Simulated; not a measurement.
# TiH: a line through a two-coordinate scan

How does the energy of TiH (Fm-3m, No. 225; 2 atoms in the cell) vary with amplitude of mode 5 (959 cm⁻¹), at amplitude of mode 4 (959 cm⁻¹) = −0.149 Å?

Method: DFT LDA, scalar-relativistic, plane waves, PAW.

1 further run of the same task is left out (set aside as unsound or not needed).

## 1. The starting structure

The structure is cubic, space group Fm-3m (No. 225). Conventional cell: a = 4.103 Å, b = 4.103 Å, c = 4.103 Å, α = 90.00°, β = 90.00°, γ = 90.00°. Around Ti (site symmetry m-3m) lie 6 H at 2.05 Å. Around H (site symmetry m-3m) lie 6 Ti at 2.05 Å.

Structure file:

```cif
data_structure
_symmetry_space_group_name_H-M 'Fm-3m'
_symmetry_Int_Tables_number 225
_cell_length_a 4.1032
_cell_length_b 4.1032
_cell_length_c 4.1032
_cell_angle_alpha 90.000
_cell_angle_beta 90.000
_cell_angle_gamma 90.000
_cell_volume 69.08
loop_
_atom_site_label
_atom_site_type_symbol
_atom_site_symmetry_multiplicity
_atom_site_Wyckoff_symbol
_atom_site_fract_x
_atom_site_fract_y
_atom_site_fract_z
_atom_site_occupancy
Ti1 Ti 4 a 0.00000 0.00000 0.00000 1
H1 H 4 b 0.50000 0.00000 0.00000 1
```

It goes back to an entry of the Materials Project, which need not be the stable form.

This cell was relaxed beforehand with the same method: volume 8.64 Å³/atom, gap on the mesh none (metal).

## 2. Plan of the line

The energy is mapped over two normal modes frozen in (zone-centre modes of the cell shown).

The axes are (1) amplitude of mode 4 (959 cm⁻¹), largest displacement: 11 values from −0.186 Å; (2) amplitude of mode 5 (959 cm⁻¹), largest displacement: 11 values from −0.186 Å.

Nothing else is relaxed (the cell and all other modes fixed). Energies count from the relaxed high-symmetry cell. Points are written as (first, second).

The modes come from a phonon run on the reference cell, made beforehand.

The patterns, per unit of each coordinate (Å):

```tsv
atom	x1	y1	z1	x2	y2	z2
Ti1	-0.021	0.000	0.000	0.000	-0.021	0.000
H2	1.000	0.000	0.000	0.000	1.000	0.000
```

## 3. Grid point (−0.149 Å, −0.149 Å)

Contents of input.yaml:

```yaml
crystal:
  lattice:
    - [0.0, 2.0516219871, 2.0516219871]
    - [2.0516219871, 0.0, 2.0516219871]
    - [2.0516219871, 2.0516219871, 0.0]
  atoms:
    - { symbol: Ti, position: [0.0, 0.0, 0.0015273195] }
    - { symbol: H, position: [0.5, 0.5, 0.4274720192] }
basis:
  ecutwfc: 520.0
kpoints:
  mp_grid: { grid: [18, 18, 18] }
hamiltonian:
  xc: lda
scf:
  occupations: { method: gaussian, width: 0.15 }
output:
  forces: true
  stress: true
  eigenvalues: true
```

Command:

```bash
> dft run input.yaml --threads 1 --pin off --max-ram 2048MiB --backend cpu --events-out ev --progress --plain --runs-dir out
```

Output, shortened:

```text
Warning: RAYON_NUM_THREADS=1 ignored (pool sized by the plan → 1); use --threads N
[...]
Pseudopotentials: kind: paw
Pseudopotential: Ti, paw, valence charge 12, recommended cutoff 420 eV (normal), Ti.paw
Pseudopotential: H, paw, valence charge 1, recommended cutoff 420 eV (normal), H.paw
Functional definition: SPW92
[...]
Crystal: 2 atoms, lattice volume = 17.271 Å³
Basis set: ecut = 520 eV, 459 PW (Γ)
Bands: 11, of which v1, the nominal top of the filled ones, is band 7 counted from 1 (6 counted from 0)
Symmetry: 4 space group operations
Space group: Imm2 (ITA 44), of the structure as read, at distance tolerance 2.6e-5 Å
k-points: 865 of 5832 (time reversal used)
[...]
SCF iter   1: F=—  HF=-2466.717335 eV  |F-HF|=—  |Δ(HF+E_count)|=         —  Δρ=1.03e-2  dr2=1.31e-2  ethr=1.77e-3  ⟨swp⟩=4.4  Hψ=49880  notcnv=0
[...]
SCF iter   6: F=-2466.712036 eV  HF=-2466.712036 eV  |F-HF|=1.11e-8  |Δ(HF+E_count)|=   1.06e-7  Δρ=1.34e-5  dr2=1.56e-8  ethr=7.69e-10  ⟨swp⟩=5.2  Hψ=43179  notcnv=0
[...]
SCF converged after 6 iterations
Free energy (F): -2466.712036 eV
[...]
E sigma→0 (E₀):  -2466.701054 eV
Entropy (-TS):   -0.021965 eV (-10.982 meV/atom)
Fermi energy:    14.251410 eV
[...]
--- Forces (eV/Å), atoms counted from 1 ---
  atom   1  Ti    -0.50722405    -0.50722405     0.00000000
  atom   2  H      0.50721951     0.50721951     0.00000000
[...]
--- Stress (GPa, compression-positive) ---
        3.857452      -0.756973       0.000000
       -0.756973       3.857452       0.000000
        0.000000       0.000000      -2.031084
  P = ⅓ Tr σ = 1.8946 GPa (18.946 kbar)
--- Band table (eV; the first three rows and the last of 865) ---
  k-point 0: bands = ["-41.7730", "-17.9557", "-17.9534", "-17.9527", "4.6410", "14.9166", "14.9294", "14.9450", "16.4823", "16.5032", "25.1443"]
[...]
```

Run time: 8.4 s. Hardware: 1 thread of AMD EPYC 9R45 (Zen 5), shared host; peak memory 0.6 GiB.

Energy on the map's scale: 77 meV.

## 4. The run at (−0.149 Å, −0.112 Å)

input.yaml: that of step 3 with these lines changed.

```diff
@@ -6,4 +6,4 @@
   atoms:
-    - { symbol: Ti, position: [0.0, 0.0, 0.0015273195] }
-    - { symbol: H, position: [0.5, 0.5, 0.4274720192] }
+    - { symbol: Ti, position: [-0.0001909149, 0.0001909149, 0.0013364046] }
+    - { symbol: H, position: [0.5090659976, 0.4909340024, 0.4365380168] }
 basis:
```

Command:

```bash
> dft run input.yaml --threads 1 --pin off --max-ram 2048MiB --backend cpu --events-out ev --progress --plain --runs-dir out
```

Output, shortened:

```text
Warning: RAYON_NUM_THREADS=1 ignored (pool sized by the plan → 1); use --threads N
[...]
[... 4 set-up lines as earlier in the session ...]
[...]
Crystal: 2 atoms, lattice volume = 17.271 Å³
Basis set: ecut = 520 eV, 459 PW (Γ)
Bands: 11, of which v1, the nominal top of the filled ones, is band 7 counted from 1 (6 counted from 0)
Symmetry: 2 space group operations
Space group: Cm (ITA 8), of the structure as read, at distance tolerance 2.6e-5 Å
k-points: 1550 of 5832 (time reversal used)
[...]
SCF iter   1: F=—  HF=-2466.733906 eV  |F-HF|=—  |Δ(HF+E_count)|=         —  Δρ=1.04e-2  dr2=1.34e-2  ethr=1.77e-3  ⟨swp⟩=4.4  Hψ=89291  notcnv=0
[...]
SCF iter   6: F=-2466.728454 eV  HF=-2466.728454 eV  |F-HF|=1.38e-8  |Δ(HF+E_count)|=   1.25e-7  Δρ=1.42e-5  dr2=1.79e-8  ethr=7.69e-10  ⟨swp⟩=5.2  Hψ=77878  notcnv=0
[...]
SCF converged after 6 iterations
Free energy (F): -2466.728454 eV
[...]
E sigma→0 (E₀):  -2466.717483 eV
Entropy (-TS):   -0.021942 eV (-10.971 meV/atom)
Fermi energy:    14.257479 eV
[...]
--- Forces (eV/Å), atoms counted from 1 ---
  atom   1  Ti    -0.53355395    -0.36053761     0.00000000
  atom   2  H      0.53354763     0.36053440     0.00000000
[...]
--- Stress (GPa, compression-positive) ---
        4.381730      -0.554008       0.000000
       -0.554008       1.695225       0.000000
        0.000000       0.000000      -1.610926
  P = ⅓ Tr σ = 1.4887 GPa (14.887 kbar)
--- Band table (eV; the first three rows and the last of 1550) ---
  k-point 0: bands = ["-41.7705", "-17.9525", "-17.9507", "-17.9502", "4.6365", "14.9267", "14.9349", "14.9485", "16.4889", "16.5092", "25.2206"]
[...]
```

Run time: 15 s. Hardware: 1 thread of AMD EPYC 9R45 (Zen 5), shared host; peak memory 0.84 GiB.

Energy on the map's scale: 61 meV.

## 5. Grid point (−0.149 Å, −0.074 Å)

input.yaml: that of step 4 with these lines changed.

```diff
@@ -6,4 +6,4 @@
   atoms:
-    - { symbol: Ti, position: [-0.0001909149, 0.0001909149, 0.0013364046] }
-    - { symbol: H, position: [0.5090659976, 0.4909340024, 0.4365380168] }
+    - { symbol: Ti, position: [-0.0003818299, 0.0003818299, 0.0011454897] }
+    - { symbol: H, position: [0.5181319952, 0.4818680048, 0.4456040144] }
 basis:
```

Command:

```bash
> dft run input.yaml --threads 1 --pin off --max-ram 2048MiB --backend cpu --events-out ev --progress --plain --runs-dir out
```

Output, shortened:

```text
Warning: RAYON_NUM_THREADS=1 ignored (pool sized by the plan → 1); use --threads N
[...]
[... 4 set-up lines as earlier in the session ...]
[...]
Crystal: 2 atoms, lattice volume = 17.271 Å³
Basis set: ecut = 520 eV, 459 PW (Γ)
Bands: 11, of which v1, the nominal top of the filled ones, is band 7 counted from 1 (6 counted from 0)
[... 2 set-up lines as earlier in the session ...]
k-points: 1550 of 5832 (time reversal used)
[...]
SCF iter   1: F=—  HF=-2466.745216 eV  |F-HF|=—  |Δ(HF+E_count)|=         —  Δρ=1.04e-2  dr2=1.36e-2  ethr=1.77e-3  ⟨swp⟩=4.4  Hψ=89303  notcnv=0
[...]
SCF iter   6: F=-2466.739641 eV  HF=-2466.739641 eV  |F-HF|=1.75e-8  |Δ(HF+E_count)|=   1.51e-7  Δρ=1.53e-5  dr2=2.13e-8  ethr=7.69e-10  ⟨swp⟩=5.2  Hψ=78084  notcnv=0
[...]
SCF converged after 6 iterations
Free energy (F): -2466.739641 eV
[...]
E sigma→0 (E₀):  -2466.728680 eV
Entropy (-TS):   -0.021923 eV (-10.962 meV/atom)
Fermi energy:    14.261736 eV
[...]
--- Forces (eV/Å), atoms counted from 1 ---
  atom   1  Ti    -0.55229242    -0.23087296     0.00000000
  atom   2  H      0.55228387     0.23087077     0.00000000
[...]
--- Stress (GPa, compression-positive) ---
        4.761231      -0.362911       0.000000
       -0.362911       0.159947       0.000000
        0.000000       0.000000      -1.307286
  P = ⅓ Tr σ = 1.2046 GPa (12.046 kbar)
--- Band table (eV; the first three rows and the last of 1550) ---
  k-point 0: bands = ["-41.7688", "-17.9503", "-17.9489", "-17.9486", "4.6333", "14.9340", "14.9379", "14.9518", "16.4916", "16.5149", "25.2796"]
[...]
```

It took 15 s on 1 thread of AMD EPYC 9R45 (Zen 5), shared host; peak memory 0.84 GiB.

That is 49 meV from the zero.

## 6. Point (−0.149 Å, −0.037 Å)

input.yaml: that of step 5 with these lines changed.

```diff
@@ -6,4 +6,4 @@
   atoms:
-    - { symbol: Ti, position: [-0.0003818299, 0.0003818299, 0.0011454897] }
-    - { symbol: H, position: [0.5181319952, 0.4818680048, 0.4456040144] }
+    - { symbol: Ti, position: [-0.0005727448, 0.0005727448, 0.0009545747] }
+    - { symbol: H, position: [0.5271979928, 0.4728020072, 0.454670012] }
 basis:
```

Command:

```bash
> dft run input.yaml --threads 1 --pin off --max-ram 2048MiB --backend cpu --events-out ev --progress --plain --runs-dir out
```

Output, shortened:

```text
Warning: RAYON_NUM_THREADS=1 ignored (pool sized by the plan → 1); use --threads N
[...]
[... 4 set-up lines as earlier in the session ...]
[...]
Crystal: 2 atoms, lattice volume = 17.271 Å³
Basis set: ecut = 520 eV, 459 PW (Γ)
Bands: 11, of which v1, the nominal top of the filled ones, is band 7 counted from 1 (6 counted from 0)
[... 2 set-up lines as earlier in the session ...]
k-points: 1550 of 5832 (time reversal used)
[...]
SCF iter   1: F=—  HF=-2466.751793 eV  |F-HF|=—  |Δ(HF+E_count)|=         —  Δρ=1.04e-2  dr2=1.38e-2  ethr=1.77e-3  ⟨swp⟩=4.4  Hψ=89312  notcnv=0
[...]
SCF iter   6: F=-2466.746137 eV  HF=-2466.746137 eV  |F-HF|=2.03e-8  |Δ(HF+E_count)|=   1.71e-7  Δρ=1.60e-5  dr2=2.38e-8  ethr=7.69e-10  ⟨swp⟩=5.2  Hψ=78185  notcnv=0
[...]
SCF converged after 6 iterations
Free energy (F): -2466.746137 eV
[...]
E sigma→0 (E₀):  -2466.735181 eV
Entropy (-TS):   -0.021912 eV (-10.956 meV/atom)
Fermi energy:    14.264257 eV
[...]
--- Forces (eV/Å), atoms counted from 1 ---
  atom   1  Ti    -0.56350904    -0.11258624     0.00000000
  atom   2  H      0.56349885     0.11258525     0.00000000
[...]
--- Stress (GPa, compression-positive) ---
        4.990861      -0.179552       0.000000
       -0.179552      -0.757290       0.000000
        0.000000       0.000000      -1.123760
  P = ⅓ Tr σ = 1.0366 GPa (10.366 kbar)
--- Band table (eV; the first three rows and the last of 1550) ---
  k-point 0: bands = ["-41.7678", "-17.9488", "-17.9478", "-17.9477", "4.6314", "14.9383", "14.9393", "14.9542", "16.4926", "16.5186", "25.3168"]
[...]
```

Run time: 14 s. Hardware: 1 thread of AMD EPYC 9R45 (Zen 5), shared host; peak memory 0.84 GiB.

That is 43 meV from the zero.

## 7. Point (−0.149 Å, 0.000 Å)

input.yaml: that of step 6 with these lines changed.

```diff
@@ -6,4 +6,4 @@
   atoms:
-    - { symbol: Ti, position: [-0.0005727448, 0.0005727448, 0.0009545747] }
-    - { symbol: H, position: [0.5271979928, 0.4728020072, 0.454670012] }
+    - { symbol: Ti, position: [-0.0007636598, 0.0007636598, 0.0007636598] }
+    - { symbol: H, position: [0.5362639904, 0.4637360096, 0.4637360096] }
 basis:
```

Command:

```bash
> dft run input.yaml --threads 1 --pin off --max-ram 2048MiB --backend cpu --events-out ev --progress --plain --runs-dir out
```

Output, shortened:

```text
Warning: RAYON_NUM_THREADS=1 ignored (pool sized by the plan → 1); use --threads N
[...]
[... 4 set-up lines as earlier in the session ...]
[...]
Crystal: 2 atoms, lattice volume = 17.271 Å³
Basis set: ecut = 520 eV, 459 PW (Γ)
Bands: 11, of which v1, the nominal top of the filled ones, is band 7 counted from 1 (6 counted from 0)
Symmetry: 8 space group operations
Space group: I4mm (ITA 107), of the structure as read, at distance tolerance 2.6e-5 Å
k-points: 480 of 5832 (time reversal used)
[...]
SCF iter   1: F=—  HF=-2466.753943 eV  |F-HF|=—  |Δ(HF+E_count)|=         —  Δρ=1.05e-2  dr2=1.39e-2  ethr=1.77e-3  ⟨swp⟩=4.4  Hψ=27663  notcnv=0
[...]
SCF iter   6: F=-2466.748266 eV  HF=-2466.748266 eV  |F-HF|=2.15e-8  |Δ(HF+E_count)|=   1.76e-7  Δρ=1.64e-5  dr2=2.49e-8  ethr=7.69e-10  ⟨swp⟩=5.3  Hψ=24221  notcnv=0
[...]
SCF converged after 6 iterations
Free energy (F): -2466.748266 eV
[...]
E sigma→0 (E₀):  -2466.737312 eV
Entropy (-TS):   -0.021909 eV (-10.955 meV/atom)
Fermi energy:    14.265091 eV
[...]
--- Forces (eV/Å), atoms counted from 1 ---
  atom   1  Ti    -0.56724330    -0.00000000    -0.00000000
  atom   2  H      0.56723264    -0.00000000     0.00000000
[...]
--- Stress (GPa, compression-positive) ---
        5.067719      -0.000000       0.000000
        0.000000      -1.062364       0.000000
        0.000000       0.000000      -1.062364
  P = ⅓ Tr σ = 0.9810 GPa (9.810 kbar)
--- Band table (eV; the first three rows and the last of 480) ---
  k-point 0: bands = ["-41.7675", "-17.9483", "-17.9474", "-17.9474", "4.6308", "14.9398", "14.9398", "14.9550", "16.4929", "16.5198", "25.3296"]
[...]
```

Run time: 4.7 s. Hardware: 1 thread of AMD EPYC 9R45 (Zen 5), shared host; peak memory 0.5 GiB.

Energy on the map's scale: 41 meV.

## 8. The line in numbers

```
amplitude of mode 5 (959 cm⁻¹), largest displacement (Å)  step  energy (meV)  slope (meV per Å)  pressure (GPa)  largest force on an atom (eV/Å)
                                                  −0.186     –            99               −691            2.43                             0.83
                                                  −0.149     3            77               −518            1.90                             0.72
                                                  −0.112     4            61               −368            1.49                             0.64
                                                  −0.074     5            49               −236            1.21                             0.60
                                                  −0.037     6            43               −115            1.04                             0.57
                                                   0.000     7            41                  0            0.98                             0.57
                                                   0.037     –            43                115            1.04                             0.57
                                                   0.074     –            49                236            1.21                             0.60
                                                   0.112     –            61                368            1.49                             0.64
                                                   0.149     –            77                518            1.90                             0.72
                                                   0.186     –            99                691            2.43                             0.83
```

Energies count from the relaxed high-symmetry cell. Rows without a step come from runs not printed here or follow by symmetry. Slopes come from the forces (and the stress, where the cell changes), not from differences of energies.

Along the line the energy is lowest at 0.000 Å, 41 meV from the zero. A fit to energies and slopes at the lowest point and its two neighbours puts the minimum at 0.0000 Å, with a curvature of about 3100 meV per Å². The highest point computed, at −0.186 Å, lies 59 meV above the lowest. This is one cut through a surface in two coordinates; the map's lowest point lies off it.
